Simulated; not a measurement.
# BaAs2Pd2: elastic constants, part 2 of 3

This session takes BaAs2Pd2 and sets out to find the equilibrium cell, relax to small forces and stress and get the elastic tensor.

DFT PBEsol, scalar-relativistic, plane waves, PAW. Earlier steps stand in the parts before.

## 4. Relaxing to 0.001 eV/Å, with the smearing for a metal

The response runs start from a cell at rest, found with their own mesh and filling of the bands.

input.yaml reads:

```yaml
crystal:
  lattice:
    - [-2.221310216, 2.221310216, 5.207402085]
    - [2.221310216, -2.221310216, 5.207402085]
    - [2.221310216, 2.221310216, -5.207402085]
  atoms:
    - { symbol: Ba, position: [0.0, 0.0, 0.0] }
    - { symbol: As, position: [0.6294908242, 0.6294908242, 0.0] }
    - { symbol: As, position: [0.3705091758, 0.3705091758, 0.0] }
    - { symbol: Pd, position: [0.25, 0.75, 0.5] }
    - { symbol: Pd, position: [0.75, 0.25, 0.5] }
basis:
  ecutwfc: 420
kpoints:
  mp_grid: { grid: [12, 12, 12] }
hamiltonian:
  xc: pbesol
scf:
  occupations: { method: fermi_dirac, width: 0.15 }
output:
  forces: true
  stress: true
  eigenvalues: true
relax:
  adjacent_minimum: "off"
  f_tol: 0.001
  max_steps: 60
  cell: { stress_tol: 0.01 }
```

Launch:

```console
$ dft run input.yaml --threads 2 --pin off --max-ram 5120MiB --backend cpu --events-out ev --progress --plain --runs-dir out
```

The log of the run:

```text
Warning: RAYON_NUM_THREADS=2 ignored (pool sized by the plan → 2); use --threads N
band count auto-derived: 47 (N_el = 76.0; filled up to band 38; 46 by the electrons, moments and atoms)
Engine: dft, aarch64-unknown-linux-gnu
Pseudopotentials: kind: paw
Pseudopotential: Ba, paw, valence charge 10, recommended cutoff 420 eV (normal), Ba.paw
Pseudopotential: As, paw, valence charge 15, recommended cutoff 420 eV (normal), As.paw
Pseudopotential: Pd, paw, valence charge 18, recommended cutoff 420 eV (normal), Pd.paw
Functional definition: PBEsol
  exchange = pbesol_x
  correlation = pbesol_c
Crystal: 5 atoms, lattice volume = 102.778 Å³
Basis set: ecut = 420 eV, 2025 PW (Γ), exchange–correlation on 90×90×90 points (8 copies of the dense FFT grid, shifted against one another)
Bands: 47, of which v1, the nominal top of the filled ones, is band 38 counted from 1 (37 counted from 0)
Symmetry: 16 space group operations
Space group: I4/mmm (ITA 139), of the structure as read, at distance tolerance 4.7e-5 Å
k-points: 163 of 1728
Non-local potential: Ba, projectors of the file, l = 0: 3, l = 1: 2, l = 2: 2, l = 3: 2
Non-local potential: As, projectors of the file, l = 0: 2, l = 1: 2, l = 2: 3, l = 3: 1
Non-local potential: Pd, projectors of the file, l = 0: 2, l = 1: 2, l = 2: 2, l = 3: 1
PAW form: soft (Blöchl's): semilocal exchange-correlation on the pseudo side does not see the compensation charge
PAW frozen core: Ba, regenerated for the run's functional, and the local potential with it (the file was generated under x = pbe(κ = 0.804, μ = 0.2195149727645171), c = pbe(β = 0.06672455060314922))
PAW frozen core: As, regenerated for the run's functional, and the local potential with it (the file was generated under x = pbe(κ = 0.804, μ = 0.2195149727645171), c = pbe(β = 0.06672455060314922))
PAW frozen core: Pd, regenerated for the run's functional, and the local potential with it (the file was generated under x = pbe(κ = 0.804, μ = 0.2195149727645171), c = pbe(β = 0.06672455060314922))
PAW one-centre angular grid: Ba, 194 points (default); XC on 64 Gauss nodes
PAW one-centre angular grid: As, 590 points (default); XC on 64 Gauss nodes
PAW one-centre angular grid: Pd, 590 points (default); XC on 64 Gauss nodes
Initial density: superposition of atomic densities (neutral atoms: chi_scale 0, normalization atom), corrected by the library's trained network
Initial wavefunctions: pseudopotential atomic-orbital guess
Functional: x = pbesol(κ = 0.804, μ = 0.12345679012345678), c = pbesol(β = 0.046)
SCF iter   1: F=—  HF=-29305.975914 eV  |F-HF|=—  |Δ(HF+E_count)|=         —  Δρ=4.49e-3  dr2=2.02e-2  ethr=1.77e-3  ⟨swp⟩=8.1  Hψ=32042  notcnv=0  defer=35
preconditioner: auto → Kerker (q_TF=auto, 2.594 Å⁻¹)  [metal: Δε(μ)=0.002 eV  Ē_g=9.266 eV  σ=0.150 eV  W_gap=0.00  n_scr=32 (ndim 8)  ℏωp=22.6 eV  f_vac=0.000  D(μ)=2.34/eV (n_scr^D=14)]
SCF iter   2: F=—  HF=-29305.971294 eV  |F-HF|=—  |Δ(HF+E_count)|=   4.62e-3  Δρ=2.23e-3  dr2=6.74e-3  ethr=2.65e-5  ⟨swp⟩=2.0  Hψ=14900  notcnv=0  defer=33
SCF iter   3: F=—  HF=-29305.969684 eV  |F-HF|=—  |Δ(HF+E_count)|=   1.61e-3  Δρ=6.70e-4  dr2=1.02e-3  ethr=8.86e-6  ⟨swp⟩=2.0  Hψ=10086  notcnv=0  defer=33
SCF iter   4: F=—  HF=-29305.969492 eV  |F-HF|=—  |Δ(HF+E_count)|=   1.92e-4  Δρ=2.39e-4  dr2=1.28e-4  ethr=1.34e-6  ⟨swp⟩=2.3  Hψ=12480  notcnv=0  defer=33
SCF iter   5: F=—  HF=-29305.969456 eV  |F-HF|=—  |Δ(HF+E_count)|=   3.63e-5  Δρ=8.35e-5  dr2=1.23e-5  ethr=1.69e-7  ⟨swp⟩=2.0  Hψ=13241  notcnv=0  defer=33
SCF iter   6: F=—  HF=-29305.969514 eV  |F-HF|=—  |Δ(HF+E_count)|=   5.83e-5  Δρ=3.51e-5  dr2=1.26e-6  ethr=1.62e-8  ⟨swp⟩=2.0  Hψ=12768  notcnv=0  defer=33
SCF iter   7: F=—  HF=-29305.969514 eV  |F-HF|=—  |Δ(HF+E_count)|=   4.75e-8  Δρ=1.04e-5  dr2=2.85e-7  ethr=1.66e-9  ⟨swp⟩=2.1  Hψ=12978  notcnv=0  defer=33
SCF iter   8: F=-29305.969514 eV  HF=-29305.969514 eV  |F-HF|=1.92e-8  |Δ(HF+E_count)|=   5.12e-8  Δρ=2.63e-6  dr2=2.33e-8  ethr=1.32e-10  ⟨swp⟩=7.3  Hψ=33260  notcnv=0
SCF 1 converged in 8 iterations: F = -29305.969514 eV  dr2 = 2.33e-8
relax step   1: F+E_penalty+E_count = -29305.96951422 eV  Δ(F+E_penalty+E_count) = +0.000e0 eV  max|allowed force component| = 1.912e-2 eV/Å  Δτ_max = 0.0000 Å  P = +0.113 GPa  Ω = 102.778 Å³  (8 SCF iters, dr2 threshold 1.00e-7 eV, accepted)
Crystal: 5 atoms, lattice volume = 102.997 Å³
Initial density: handed on by an earlier stage of this run
Initial wavefunctions: those handed on with the density
iter 1 solved again at ethr=3.14e-7 eV; its pass at ethr=3.10e-3 eV (dr2=2.39e-4 eV) is discarded
SCF iter   1: F=—  HF=-29305.969720 eV  |F-HF|=—  |Δ(HF+E_count)|=         —  Δρ=3.47e-4  dr2=2.71e-4  ethr=3.14e-7  ⟨swp⟩=2.3  Hψ=33721  notcnv=0
preconditioner: auto → Kerker (q_TF=auto, 2.594 Å⁻¹)  [metal: Δε(μ)=0.010 eV  Ē_g=9.277 eV  σ=0.150 eV  W_gap=0.02  n_scr=32 (ndim 8)  ℏωp=22.6 eV  f_vac=0.000  D(μ)=2.33/eV (n_scr^D=14)]
SCF iter   2: F=—  HF=-29305.969691 eV  |F-HF|=—  |Δ(HF+E_count)|=   2.84e-5  Δρ=1.84e-4  dr2=9.47e-5  ethr=3.14e-7  ⟨swp⟩=1.0  Hψ=7661  notcnv=0
SCF iter   3: F=—  HF=-29305.969730 eV  |F-HF|=—  |Δ(HF+E_count)|=   3.90e-5  Δρ=5.46e-5  dr2=1.26e-5  ethr=1.25e-7  ⟨swp⟩=1.9  Hψ=9543  notcnv=0
SCF iter   4: F=—  HF=-29305.969727 eV  |F-HF|=—  |Δ(HF+E_count)|=   3.25e-6  Δρ=2.12e-5  dr2=7.57e-7  ethr=1.66e-8  ⟨swp⟩=2.0  Hψ=12549  notcnv=0
SCF iter   5: F=—  HF=-29305.969727 eV  |F-HF|=—  |Δ(HF+E_count)|=   1.84e-7  Δρ=6.94e-6  dr2=8.70e-8  ethr=9.96e-10  ⟨swp⟩=2.0  Hψ=12884  notcnv=0
SCF iter   6: F=-29305.969727 eV  HF=-29305.969727 eV  |F-HF|=2.48e-9  |Δ(HF+E_count)|=   7.15e-8  Δρ=3.21e-6  dr2=1.03e-8  ethr=1.14e-10  ⟨swp⟩=5.8  Hψ=31897  notcnv=0
SCF 2 converged in 6 iterations: F = -29305.969727 eV  dr2 = 1.03e-8
relax step   2: F+E_penalty+E_count = -29305.96972692 eV  Δ(F+E_penalty+E_count) = -2.127e-4 eV  max|allowed force component| = 1.653e-2 eV/Å  Δτ_max = 0.0022 Å  P = -0.035 GPa  Ω = 102.997 Å³  energy of the carried Pulay correction = -3.328e-5 eV  (6 SCF iters, dr2 threshold 1.36e-7 eV, accepted)
Crystal: 5 atoms, lattice volume = 103.062 Å³
iter 1 solved again at ethr=6.01e-8 eV; its pass at ethr=3.10e-3 eV (dr2=4.57e-5 eV) is discarded
SCF iter   1: F=—  HF=-29305.969769 eV  |F-HF|=—  |Δ(HF+E_count)|=         —  Δρ=1.82e-4  dr2=2.47e-5  ethr=6.01e-8  ⟨swp⟩=3.0  Hψ=37217  notcnv=0
preconditioner: auto → Kerker (q_TF=auto, 2.593 Å⁻¹)  [metal: Δε(μ)=0.006 eV  Ē_g=9.273 eV  σ=0.150 eV  W_gap=0.01  n_scr=32 (ndim 8)  ℏωp=22.5 eV  f_vac=0.000  D(μ)=2.35/eV (n_scr^D=14)]
SCF iter   2: F=—  HF=-29305.969768 eV  |F-HF|=—  |Δ(HF+E_count)|=   1.80e-6  Δρ=1.06e-4  dr2=1.06e-5  ethr=3.25e-8  ⟨swp⟩=1.2  Hψ=7718  notcnv=0
SCF iter   3: F=—  HF=-29305.969824 eV  |F-HF|=—  |Δ(HF+E_count)|=   5.64e-5  Δρ=1.76e-5  dr2=8.86e-7  ethr=1.39e-8  ⟨swp⟩=2.1  Hψ=11801  notcnv=0
SCF iter   4: F=—  HF=-29305.969824 eV  |F-HF|=—  |Δ(HF+E_count)|=   1.89e-7  Δρ=7.14e-6  dr2=1.37e-7  ethr=1.17e-9  ⟨swp⟩=2.0  Hψ=13529  notcnv=0
iter 5 did not close the SCF: its close was put off for the readings that it lacked (scf_convergence_deferred on its scf_iter line)
SCF iter   5: F=-29305.969824 eV  HF=-29305.969824 eV  |F-HF|=9.49e-9  |Δ(HF+E_count)|=   8.07e-8  Δρ=3.22e-6  dr2=1.47e-8  ethr=1.80e-10  ⟨swp⟩=2.0  Hψ=13014  notcnv=0
SCF iter   6: F=-29305.969824 eV  HF=-29305.969824 eV  |F-HF|=3.89e-10  |Δ(HF+E_count)|=   2.86e-9  Δρ=9.30e-7  dr2=8.62e-10  ethr=1.93e-11  ⟨swp⟩=3.0  Hψ=29702  notcnv=0
SCF 3 converged in 6 iterations: F = -29305.969824 eV  dr2 = 8.62e-10
relax step   3: F+E_penalty+E_count = -29305.96982375 eV  Δ(F+E_penalty+E_count) = -9.683e-5 eV  max|allowed force component| = 7.078e-3 eV/Å  Δτ_max = 0.0020 Å  P = -0.040 GPa  Ω = 103.062 Å³  energy of the carried Pulay correction = -4.311e-5 eV  (6 SCF iters, dr2 threshold 1.71e-8 eV, accepted)
Crystal: 5 atoms, lattice volume = 103.045 Å³
iter 1 solved again at ethr=3.16e-8 eV; its pass at ethr=3.10e-3 eV (dr2=2.40e-5 eV) is discarded
SCF iter   1: F=—  HF=-29305.969782 eV  |F-HF|=—  |Δ(HF+E_count)|=         —  Δρ=1.20e-4  dr2=2.11e-5  ethr=3.16e-8  ⟨swp⟩=2.4  Hψ=33457  notcnv=0
preconditioner: auto → Kerker (q_TF=auto, 2.593 Å⁻¹)  [metal: Δε(μ)=0.002 eV  Ē_g=9.275 eV  σ=0.150 eV  W_gap=0.00  n_scr=32 (ndim 8)  ℏωp=22.5 eV  f_vac=0.000  D(μ)=2.35/eV (n_scr^D=14)]
SCF iter   2: F=—  HF=-29305.969786 eV  |F-HF|=—  |Δ(HF+E_count)|=   4.19e-6  Δρ=5.68e-5  dr2=5.17e-6  ethr=2.78e-8  ⟨swp⟩=1.3  Hψ=7723  notcnv=0
SCF iter   3: F=—  HF=-29305.969843 eV  |F-HF|=—  |Δ(HF+E_count)|=   5.67e-5  Δρ=1.23e-5  dr2=4.09e-7  ethr=6.80e-9  ⟨swp⟩=2.0  Hψ=12530  notcnv=0
SCF iter   4: F=—  HF=-29305.969843 eV  |F-HF|=—  |Δ(HF+E_count)|=   6.96e-8  Δρ=3.41e-6  dr2=2.20e-8  ethr=5.39e-10  ⟨swp⟩=2.0  Hψ=13207  notcnv=0
iter 5 did not close the SCF: its close was put off for the readings that it lacked (scf_convergence_deferred on its scf_iter line)
SCF iter   5: F=-29305.969843 eV  HF=-29305.969843 eV  |F-HF|=4.54e-9  |Δ(HF+E_count)|=   6.09e-9  Δρ=1.47e-6  dr2=4.49e-9  ethr=2.90e-11  ⟨swp⟩=2.2  Hψ=12688  notcnv=0
SCF iter   6: F=-29305.969843 eV  HF=-29305.969843 eV  |F-HF|=3.27e-10  |Δ(HF+E_count)|=   1.95e-9  Δρ=6.77e-7  dr2=7.62e-10  ethr=5.90e-12  ⟨swp⟩=3.6  Hψ=29720  notcnv=0
SCF 4 converged in 6 iterations: F = -29305.969843 eV  dr2 = 7.62e-10
relax step   4: F+E_penalty+E_count = -29305.96984292 eV  Δ(F+E_penalty+E_count) = -1.917e-5 eV  max|allowed force component| = 1.998e-4 eV/Å  Δτ_max = 0.0010 Å  P = +0.001 GPa  Ω = 103.045 Å³  energy of the carried Pulay correction = -4.063e-5 eV  (6 SCF iters, dr2 threshold 7.29e-9 eV, accepted)
Initial wavefunctions: pseudopotential atomic-orbital guess (no wavefunctions were taken with the density)
iter 1 solved again at ethr=1.75e-6 eV; its pass at ethr=3.10e-3 eV (dr2=1.33e-3 eV) is discarded
SCF iter   1: F=—  HF=-29305.969814 eV  |F-HF|=—  |Δ(HF+E_count)|=         —  Δρ=6.17e-5  dr2=8.85e-8  ethr=1.75e-6  ⟨swp⟩=3.0  Hψ=48604  notcnv=0
eigensolver tolerance schedule: the retry pair's looser diagonalisation over-reported the residual by 14994.00 of it (diagonalisation noise at an unbounded share of the residual, at the tolerance the schedule requests for it); recorded, not acted on — ethr = c·dr2/N_el stays at c = 1.0e-1
SCF iter   2: F=—  HF=-29305.969883 eV  |F-HF|=—  |Δ(HF+E_count)|=   6.87e-5  Δρ=3.13e-5  dr2=2.21e-8  ethr=1.16e-10  ⟨swp⟩=4.0  Hψ=20543  notcnv=0
SCF iter   3: F=—  HF=-29305.969885 eV  |F-HF|=—  |Δ(HF+E_count)|=   1.68e-6  Δρ=1.94e-6  dr2=4.31e-10  ethr=2.91e-11  ⟨swp⟩=1.3  Hψ=7759  notcnv=0
SCF iter   4: F=—  HF=-29305.969885 eV  |F-HF|=—  |Δ(HF+E_count)|=   5.79e-9  Δρ=2.53e-7  dr2=1.03e-10  ethr=1.00e-12  ⟨swp⟩=2.0  Hψ=10674  notcnv=0
SCF iter   5: F=—  HF=-29305.969885 eV  |F-HF|=—  |Δ(HF+E_count)|=  7.28e-12  Δρ=1.02e-7  dr2=3.29e-11  ethr=1.00e-12  ⟨swp⟩=1.1  Hψ=7675  notcnv=0
SCF iter   6: F=—  HF=-29305.969885 eV  |F-HF|=—  |Δ(HF+E_count)|=  1.09e-11  Δρ=4.21e-8  dr2=4.48e-12  ethr=1.00e-12  ⟨swp⟩=1.1  Hψ=7673  notcnv=0
iter 7 did not close the SCF: its close was put off for the readings that it lacked (scf_convergence_deferred on its scf_iter line)
SCF iter   7: F=-29305.969885 eV  HF=-29305.969885 eV  |F-HF|=0.00e0  |Δ(HF+E_count)|=    0.00e0  Δρ=1.94e-8  dr2=2.34e-13  ethr=1.00e-12  ⟨swp⟩=1.1  Hψ=7672  notcnv=0
iter 8 did not close the SCF: its close was put off for the readings that it lacked (scf_convergence_deferred on its scf_iter line)
SCF iter   8: F=-29305.969885 eV  HF=-29305.969885 eV  |F-HF|=0.00e0  |Δ(HF+E_count)|=  7.28e-12  Δρ=5.57e-9  dr2=3.35e-14  ethr=1.00e-12  ⟨swp⟩=1.1  Hψ=7675  notcnv=0
iter 9 did not close the SCF: its close was put off for the readings that it lacked (scf_convergence_deferred on its scf_iter line)
SCF iter   9: F=-29305.969885 eV  HF=-29305.969885 eV  |F-HF|=0.00e0  |Δ(HF+E_count)|=    0.00e0  Δρ=2.53e-9  dr2=7.70e-15  ethr=1.00e-12  ⟨swp⟩=1.1  Hψ=7671  notcnv=0
iter 10 did not close the SCF: its close was put off for the readings that it lacked (scf_convergence_deferred on its scf_iter line)
SCF iter  10: F=-29305.969885 eV  HF=-29305.969885 eV  |F-HF|=3.64e-12  |Δ(HF+E_count)|=  3.64e-12  Δρ=2.98e-10  dr2=1.40e-16  ethr=1.00e-12  ⟨swp⟩=1.1  Hψ=7684  notcnv=0
SCF iter  11: F=-29305.969885 eV  HF=-29305.969885 eV  |F-HF|=3.64e-12  |Δ(HF+E_count)|=  3.64e-12  Δρ=8.76e-11  dr2=7.07e-18  ethr=1.00e-12  ⟨swp⟩=4.0  Hψ=22083  notcnv=0
SCF 5 converged in 11 iterations: F = -29305.969885 eV  dr2 = 7.07e-18
relax step   5: F+E_penalty+E_count = -29305.96988458 eV  Δ(F+E_penalty+E_count) = -4.165e-5 eV  max|allowed force component| = 1.981e-4 eV/Å  Δτ_max = 0.0000 Å  P = +0.000 GPa  Ω = 103.045 Å³  stress off target by 2.52e-3 GPa  SCF on the basis re-selected at this cell (its energy is not comparable with the rows above)  (11 SCF iters)
basis re-selected at this cell: Δ(F+E_penalty+E_count) = -4.165e-5 eV, ΔP = -0.000 GPa vs the last step (what re-selecting the basis moved, of the pressure what is left beyond the Pulay correction that the steps carried, after the strain that the cell walked since its last selection, with what the two solves' SCF thresholds leave and, on support functions, any second-order correction that the steps lacked; it is no measure of the basis error at this ecutwfc). This SCF's stress stands 2.52e-3 GPa from its target on what of the cell is left free (relax.cell.stress_tol is 1.00e-2 GPa) and its largest allowed force component is 1.98e-4 eV/Å (relax.f_tol is 1.00e-3 eV/Å): within both
SCF converged after 11 iterations
Free energy (F): -29305.969885 eV
Harris-Foulkes:  -29305.969885 eV  (|F-HF|=3.64e-12)
Internal energy: -29305.790434 eV  (E = F + TS)
E sigma→0 (E₀):  -29305.880159 eV
Entropy (-TS):   -0.179450 eV (-35.890 meV/atom)
Fermi energy:    13.918885 eV
--- Per-component energies (eV) ---
  E_band       = -858.347826
  E_kinetic    = 1408.147114
  E_local      = -9064.165908  (includes V_loc(G=0)·N_el)
  E_nonlocal   = -836.833018
  E_hartree    = 4296.896145
  E_xc         = -662.041482
  E_vxc        = -719.808681  (∫ρ·V_xc dr)
  E_paw        = -16099.552387  (= ΣΔE_a)
  E_vpaw       = -239.480028  (= ΣTr[D̂ρ^β])
  E_aug_tail   = 0.000405  (compensation charges beyond the density's cutoff)
  E_ewald      = -8350.930641
  E_core_change = 2.689339  (= ΣΔE_core)
  E_smearing   = -0.179450  (= −TS)
  E_closure    = -0.000000  (closes the sum)
  Σ components = -29305.969885   (vs F -29305.969885, Δ=0.00e0)
--- Forces (eV/Å), atoms counted from 1 ---
  atom   1  Ba     0.00000000     0.00000000    -0.00000000
  atom   2  As    -0.00000000     0.00000000    -0.00019808
  atom   3  As    -0.00000000     0.00000000     0.00019808
  atom   4  Pd    -0.00000000     0.00000000     0.00000000
  atom   5  Pd    -0.00000000     0.00000000     0.00000000
  max |Σ_I F_I| component: 7.03e-17 eV/Å
--- Stress (GPa, compression-positive) ---
       -0.000530       0.000000      -0.000000
        0.000000      -0.000530      -0.000000
       -0.000000      -0.000000       0.002521
  P = ⅓ Tr σ = 0.0005 GPa (0.005 kbar)
--- Band table (eV; the first three rows and the last of 163) ---
  k-point 0: bands = ["-70.5368", "-70.5310", "-36.3336", "-36.3336", "-36.3197", "-36.3102", "-36.2859", "-36.2859", "-21.9543", "-21.9205", "-21.9205", "-21.9090", "-21.9065", "-21.9065", "-21.8491", "-21.8489", "-21.8446", "-21.8423", "-13.1901", "1.3212", "1.5021", "1.5266", "1.5266", "3.5596", "7.8827", "9.3941", "9.3941", "9.8123", "10.5020", "10.5020", "10.6097", "11.3624", "11.6680", "11.7154", "12.3082", "12.3082", "12.5306", "14.3842", "14.6498", "14.6498", "16.5585", "17.2586", "17.9246", "18.1272", "18.6636", "20.1582", "20.4653"]
  k-point 1: bands = ["-70.5366", "-70.5312", "-36.3340", "-36.3301", "-36.3194", "-36.3105", "-36.2895", "-36.2856", "-21.9543", "-21.9207", "-21.9206", "-21.9090", "-21.9066", "-21.9065", "-21.8491", "-21.8488", "-21.8445", "-21.8423", "-13.1870", "1.1366", "1.3352", "1.5051", "1.9539", "3.5458", "7.9820", "9.2217", "9.4476", "9.9118", "10.2255", "10.3939", "10.9401", "11.3256", "11.5874", "11.6799", "11.8695", "12.3426", "12.8165", "13.9598", "14.2735", "15.3147", "16.8643", "17.6454", "17.6900", "18.4381", "18.8071", "19.2470", "20.4604"]
  k-point 2: bands = ["-70.5361", "-70.5317", "-36.3350", "-36.3206", "-36.3184", "-36.3113", "-36.2993", "-36.2848", "-21.9543", "-21.9210", "-21.9207", "-21.9090", "-21.9068", "-21.9066", "-21.8491", "-21.8485", "-21.8445", "-21.8424", "-13.1788", "0.8825", "1.3699", "1.4469", "2.3563", "3.5167", "8.1779", "8.9767", "9.5944", "10.0035", "10.0243", "10.1047", "11.2463", "11.2472", "11.3954", "11.4651", "11.5581", "12.4265", "12.9779", "13.6254", "13.7904", "16.3130", "17.0970", "17.3456", "17.9843", "18.6291", "18.6765", "19.5607", "20.4441"]
  k-point 162: bands = ["-70.5368", "-70.5310", "-36.3336", "-36.3336", "-36.3197", "-36.3101", "-36.2859", "-36.2859", "-21.9543", "-21.9207", "-21.9207", "-21.9090", "-21.9063", "-21.9063", "-21.8503", "-21.8477", "-21.8437", "-21.8431", "-13.1862", "0.8053", "1.5377", "1.5377", "2.0876", "3.3903", "8.3691", "9.2718", "9.2718", "9.8302", "9.9835", "10.2307", "10.2307", "10.9446", "11.6692", "12.5305", "12.6679", "12.6679", "14.0375", "14.4192", "14.9882", "16.1232", "16.1232", "16.6127", "17.8386", "17.9908", "18.6975", "18.6975", "18.8370"]
--- Relaxed structure (4 steps of the walk, 4 accepted, 1 SCFs on fresh bases) ---
  F+E_penalty+E_count = -29305.96988458 eV   max|allowed force component| = 1.981e-4 eV/Å   (the final SCF, on the basis selected at the relaxed cell)
  cell:  # Å, volume = 103.0454 Å³
    - [-2.21972722594637, 2.21972722594637, 5.228405491774358]
    - [2.21972722594637, -2.21972722594637, 5.228405491774358]
    - [2.21972722594637, 2.21972722594637, -5.228405491774358]
  atoms:
    - { symbol: Ba, position: [-2.0820404393364762e-21, -2.0820404393364928e-21, -2.980396045606232e-35] }
    - { symbol: As, position: [0.6299807315724674, 0.6299807315724674, 2.0911111151584466e-35] }
    - { symbol: As, position: [0.3700192684275328, 0.3700192684275328, 1.3261477608133598e-35] }
    - { symbol: Pd, position: [0.25, 0.75, 0.5] }
    - { symbol: Pd, position: [0.75, 0.25, 0.5] }
```

It took 1.8 min on 2 threads of Arm Neoverse V2, shared host; peak memory 0.85 GiB.

Step by step:

| step | energy from step 1 (eV/cell) | largest force component (eV/Å) | pressure (GPa) | volume (Å³) |
| --- | --- | --- | --- | --- |
| 1 | 0.0000 | 0.0191 | 0.11 | 102.78 |
| 2 | -0.0002 | 0.0165 | -0.04 | 103.00 |
| 3 | -0.0003 | 0.0071 | -0.04 | 103.06 |
| 4 | -0.0003 | 0.0002 | 0.00 | 103.05 |
| 5 | -0.0004 | 0.0002 | 0.00 | 103.05 |

Step 1 is the start. Step 5 repeats the geometry before it on a plane-wave basis chosen anew for that cell, so its energy need not be comparable with the rows above.

Lengths and angles in the start's conventional setting:

|  | before | after | change |
| --- | --- | --- | --- |
| a (Å) | 4.443 | 4.439 | -0.1 % |
| b (Å) | 4.443 | 4.439 | -0.1 % |
| c (Å) | 10.415 | 10.457 | +0.4 % |
| volume (Å³/atom) | 20.56 | 20.61 | +0.3 % |
| shortest distance (Å) | 2.551 | 2.550 | -0.1 % |
| space group (0.01 Å) | I4/mmm | I4/mmm | same |

The run keeps the 16 symmetry operations of the start, so it could not have lowered the symmetry.

(Continued in part 3 of 3.)
